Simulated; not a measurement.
**InGaP2: an axial (c/a) deformation path**

The task here is to estimate one member of a computed series from the others.

Computed with an electronic-structure code (DFT PBEsol, scalar-relativistic, plane waves, PAW, unless a step's input says otherwise).

1 further run of the same task is left out (set aside as unsound or not needed).

### Starting point

The structure is trigonal, space group R3m (No. 160). The conventional cell has a = 3.999 Å, b = 3.999 Å, c = 19.686 Å, α = 90.00°, β = 90.00°, γ = 120.00°. In (site symmetry 3m) has 4 P at 2.49 to 2.54 Å as nearest neighbours. Around Ga (site symmetry 3m) lie 4 P at 2.35 to 2.42 Å. Around P (site symmetry 3m) lie 1 Ga at 2.35 Å and 3 In at 2.49 Å. P (site symmetry 3m) has 3 Ga at 2.42 Å and 1 In at 2.54 Å as nearest neighbours.

Coordinates:

```cif
data_structure
_symmetry_space_group_name_H-M 'P 1'
_symmetry_Int_Tables_number 1
_cell_length_a 6.9562
_cell_length_b 6.9562
_cell_length_c 6.9562
_cell_angle_alpha 33.410
_cell_angle_beta 33.410
_cell_angle_gamma 33.410
_cell_volume 90.88
loop_
_atom_site_label
_atom_site_type_symbol
_atom_site_fract_x
_atom_site_fract_y
_atom_site_fract_z
_atom_site_occupancy
In1 In 0.50071 0.50071 0.50071 1
Ga1 Ga 0.00006 0.00006 0.00006 1
P1 P 0.11936 0.11936 0.11936 1
P2 P 0.62986 0.62986 0.62986 1
```

It goes back to an entry of the Materials Project, which need not be the stable form.

It is the result of an earlier relaxation at this level (volume 22.72 Å³/atom; gap on the mesh: 0.66 eV).

The first run:

input.yaml reads:

```yaml
crystal:
  lattice:
    - [1.9994999435, 1.1544118306, 6.5618686723]
    - [-1.9994999435, 1.1544118306, 6.5618686723]
    - [0.0, -2.3088236612, 6.5618686723]
  atoms:
    - { symbol: In, position: [0.5007126258, 0.5007126258, 0.5007126258] }
    - { symbol: Ga, position: [6.39492e-05, 6.39492e-05, 6.39492e-05] }
    - { symbol: P, position: [0.1193631398, 0.1193631398, 0.1193631398] }
    - { symbol: P, position: [0.6298592852, 0.6298592852, 0.6298592852] }
basis:
  ecutwfc: 420
kpoints:
  mp_grid: { grid: [12, 12, 12] }
hamiltonian:
  xc: pbesol
scf:
  occupations: { method: gaussian, width: 0.05 }
output:
  forces: true
  stress: true
  eigenvalues: true
```

Launch:

```
dft run input.yaml --threads 1 --pin off --max-ram 2560MiB --backend cpu --events-out ev --progress --plain --runs-dir out
```

Among the steps run: The reference: the undisturbed cell on the scan's mesh; Point ρ = 0.850; At ρ = 1.200; At ρ = 0.920; ρ = 1.100.

One table of the session follows, with a row left open; its other results are not shown here.

```
    ρ  ΔE (meV/atom)  pressure (GPa)  gap on the mesh (eV)
0.850          226.0             3.9                  0.45
0.920              ?               ?                     ?
1.000            0.0             0.0                  0.66
1.100           61.0             0.8                  0.33
1.200          205.4             3.2                  0.00
```

**Question.** Estimate the row for ρ = 0.920.

Worked estimate for «ΔE (meV/atom)». A straight line through the neighbours (0.850, 226.0) and (1.000, 0.0) gives 226.0 + (0.0 − 226.0) × (0.920 − 0.850) / (1.000 − 0.850) = 120.5; a parabola fitted to 3 rows on both sides gives 73.1.

As computed: ΔE (meV/atom): 55.1; pressure (GPa): 1.1; gap on the mesh (eV): 0.59. In «ΔE (meV/atom)» the line misses by +65.4 and the parabola by +18.0.

Where the gap reads zero, the mesh chosen for the insulator is on the coarse side.

Wall times with 4 atoms in the input, where recorded: PBEsol single point (5 runs), 70 s to 1.7 min each on one thread of Intel Xeon at 2.5 GHz (Skylake/Cascade Lake); PBEsol cell relaxation, 2.8 min on one thread of Arm Neoverse V2. This isn't a like-for-like benchmark. The hosts were shared, and the program was a development build.
